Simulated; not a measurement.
## AlGaP₂: which input changes reach the field gradients?

Cell: a computed structure from the Materials Project (it need not be an observed phase), taken as it stands.

```
Al Ga P
1.0
     3.86549    0.00000    0.00000
     0.00000    3.86549    0.00000
     0.00000    0.00000    5.45561
Al Ga P
1 1 2
Direct
  0.50000 0.50000 0.50000
  0.00000 0.00000 0.00000
  0.00000 0.50000 0.25039
  0.50000 0.00000 0.74961
```

Sites (sets of like atoms) are named by element and the number of their first atom in this list.

Reference run. The numbers come from a DFT calculation (PBE, plane waves and PAW, scalar-relativistic, 420 eV cutoff, Γ-centred 7×7×5 k-points, Fermi–Dirac smearing 0.02 eV).

It gives V_zz (10²¹ V/m²) P -2.17 (η 0.90), among others. Each of these runs changes the input as listed (caps on SCF iterations aside):

A. scf.lower_state_search: not typed → off; hamiltonian.xc: pbe → lda; scf.mixing.preconditioner: not typed → kerker
B. basis.xc_grid: not typed → 4; scf.algorithm: not typed → direct_min

**Question.** Which of these changes matter for the gradients?

**Answer.** 

| run | P V_zz (η) | largest change of a gradient tensor, all atoms | note |
| --- | --- | --- | --- |
| A | -2.33 (0.89) | 0.16 | converged; another functional |
| B | -2.17 (0.90) | 0.00 | converged |

Run A moves them most, on P (V_zz from -2.17 to -2.33).

In run A the shift comes from hamiltonian.xc: the other keys steer the path to self-consistency or leave the density as it is.

Timing: 3 timed runs behind this (inputs of 4 atoms) took 6.8 to 12 s of wall time each, on one thread of Arm Neoverse V2. Launch command: `dft run input.yaml --threads 1 --pin off --max-ram 2560MiB --backend cpu --events-out ev --progress --plain --runs-dir out`. The hosts were shared with other jobs. The program was a development build.
